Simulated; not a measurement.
Write a Python script for the DFT code, driven from Python that makes a formation energy from the elements of ScIn3 and its elements. Use (first run): LDA, PAW, cutoff 571 eV, 11×11×11 k-points, Fermi-Dirac smearing of 0.1 eV.

The script, `scin3_formation.py`:
```python
from collections import Counter
import warnings

import dft as az
import numpy as np

PHASES = {
    "ScIn3": (
        [(4.46, 0.0, 0.0), (0.0, 4.46, 0.0), (0.0, 0.0, 4.46)],
        [
            ("Sc", (0.0, 0.0, 0.0)),
            ("In", (0.0, 0.5, 0.5)),
            ("In", (0.5, 0.0, 0.5)),
            ("In", (0.5, 0.5, 0.0)),
        ],
    ),
    "Sc": (
        [(3.309, 0.0, 0.0), (-1.6545, 2.865678, 0.0), (0.0, 0.0, 5.2733)],
        [
            ("Sc", (1 / 3, 2 / 3, 0.25)),
            ("Sc", (2 / 3, 1 / 3, 0.75)),
        ],
    ),
    "In": (
        [(-1.62547, 1.62547, 2.4737), (1.62547, -1.62547, 2.4737), (1.62547, 1.62547, -2.4737)],
        [
            ("In", (0.0, 0.0, 0.0)),
        ],
    ),
}


def build(vectors, sites):
    crystal = az.Crystal(lattice=az.Lattice.of(vectors))
    for symbol, position in sites:
        crystal = crystal.atom(symbol, position)
    return crystal


def solve(name, crystal):
    calc = (
        crystal.calculation()
        .functional(az.Functional.LDA)
        .basis(21 * az.Ha)
        .kpoints(spacing=0.14)
        .occupations("fermi_dirac", width=0.1)
        .stress()
    )
    calc = calc.relax(force_tolerance=0.01, max_steps=40, cell=True)
    return calc.run()


def counts(outcome):
    return Counter(site.symbol for site in outcome.lattice.sites)

def formation_energy(outcome, mu):
    n = counts(outcome)
    return (outcome.report["energy_sigma0_ev"] - sum(k * mu[element] for element, k in n.items())) / sum(n.values())


def volume_per_atom(outcome):
    return abs(np.linalg.det(outcome.lattice.cell_ang)) / len(outcome.lattice.sites)


def main() -> None:
    warnings.simplefilter("ignore", az.DeckWarning)

    phases = {name: build(*cell) for name, cell in PHASES.items()}

    done = {}
    for name, crystal in phases.items():
        done[name] = solve(name, crystal)
        print(f"{name}: {done[name].report['energy_sigma0_ev']:.4f} eV, {len(done[name].lattice.sites)} atoms")

    references = {"Sc": "Sc", "In": "In"}
    mu = {element: done[name].report["energy_sigma0_ev"] / len(done[name].lattice.sites) for element, name in references.items()}

    target = done["ScIn3"]
    heat = formation_energy(target, mu)
    rows = [(name, len(o.lattice.sites), volume_per_atom(o), formation_energy(o, mu)) for name, o in done.items()]
    print("     phase       atoms  V (A^3/atom)  E_form (eV/atom)")
    for row in rows:
        print(f"{str(row[0]):>10}  {row[1]:10d}  {row[2]:12.3f}  {row[3]:16.4f}")


if __name__ == "__main__":
    main()
```

Output of `python scin3_formation.py`:
```text
ScIn3: -18462.1319 eV, 4 atoms
Sc: -4178.0313 eV, 2 atoms
In: -5457.1630 eV, 1 atoms
     phase       atoms  V (A^3/atom)  E_form (eV/atom)
     ScIn3           4        21.200           -0.4068
        Sc           2        22.593            0.0000
        In           1        24.619            0.0000
```

Absolute energies stand on the zero of these potentials, so only differences at equal settings mean something. Spin is left out of this run. The cells come from databases of deposited and of computed structures, and not all need be stable phases. The compound is the structure given, not necessarily its lowest; energies are at zero temperature, with no correction for gases. A semilocal functional's error on such energies is often 0.05 to 0.1 eV an atom, and 0.1 to 0.3 eV against gases such as O2 or F2. Hardware and time: 4.9 min on 1 thread of Arm Neoverse N1, with other jobs on the host, peak memory 0.66 GiB.
